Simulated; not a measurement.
A plane-wave DFT run (scalar-relativistic PAW potentials unless the input names others): input and command.

```yaml
crystal:
  lattice:
    - [-2.4923547097, 2.4923547097, 7.6287036789]
    - [2.4923547097, -2.4923547097, 7.6287036789]
    - [2.4923547097, 2.4923547097, -7.6287036789]
  atoms:
    - { symbol: Ba, position: [0.0, 0.0, 0.0] }
    - { symbol: Ba, position: [0.75, 0.25, 0.5] }
    - { symbol: Ge, position: [0.4174336289, 0.4174336289, 0.0] }
    - { symbol: Ge, position: [0.1674336289, 0.6674336289, 0.5] }
    - { symbol: Ge, position: [0.3325663711, 0.8325663711, 0.5] }
    - { symbol: Ge, position: [0.5825663711, 0.5825663711, 0.0] }
basis:
  ecutwfc: 420
kpoints:
  mp_grid: { grid: [10, 10, 10] }
hamiltonian:
  xc: pbe
scf:
  occupations: { method: gaussian, width: 0.1 }
  max_iter: 2
output:
  forces: true
  eigenvalues: true
  stress: true
```

```bash
dft run input.yaml --threads 1 --pin off --max-ram 2560MiB --backend cpu --events-out ev --progress --plain --runs-dir out
```

Abridged log:
```
Basis set: ecut = 420 eV, 3701 PW (Γ), FFT grids on a1+a3, a2+a3, a3, exchange–correlation on 72×72×120 points (8 copies of the dense FFT grid, shifted against one another)
Bands: 46, of which v1, the nominal top of the filled ones, is band 38 counted from 1 (37 counted from 0)
Symmetry: 16 space group operations
k-points: 102 of 1000
SCF iter   1: F=—  HF=-29081.981532 eV  |F-HF|=—  |Δ(HF+E_count)|=         —  Δρ=1.63e-3  dr2=1.17e-2  ethr=1.77e-3  ⟨swp⟩=5.8  Hψ=48636  notcnv=0
SCF iter   2: F=—  HF=-29081.980150 eV  |F-HF|=—  |Δ(HF+E_count)|=   1.38e-3  Δρ=1.07e-3  dr2=5.24e-3  ethr=1.53e-5  ⟨swp⟩=4.3  Hψ=25042  notcnv=0
```

Question: What is wrong with this input?

Answer: The fault is too few SCF iterations (scf.max_iter: not typed → 2, the first being the value of the sound run). Setting it back cures it. The log, from which this was withheld above, says: «Error: did not converge after 2 iterations: dr2 = 5.24e-3 (threshold 1.00e-7), under the density mixer `msr1`, which `scf.mixing.algorithm: auto` chose by the deck's other keys (type `scf.mixing.algorithm: msr1` to keep it); raise `scf.max_iter`, which need not help a stalled SCF, or adjust the mixing (`scf.mixing`) or, under a smearing, its width (`scf.occupations.width` …» The run stopped without converging. A reference run on usual settings, whose relaxation ended at this geometry, converged, and the end of its own relaxation has pressure -3.03 GPa, largest force 0.001 eV/Å, no gap on the mesh (its cell was held, or driven to that pressure on purpose).

The run took 15 s on 1 thread of Intel(R) Xeon(R) 6975P-C (Granite Rapids) (shared host), peak memory 0.83 GiB.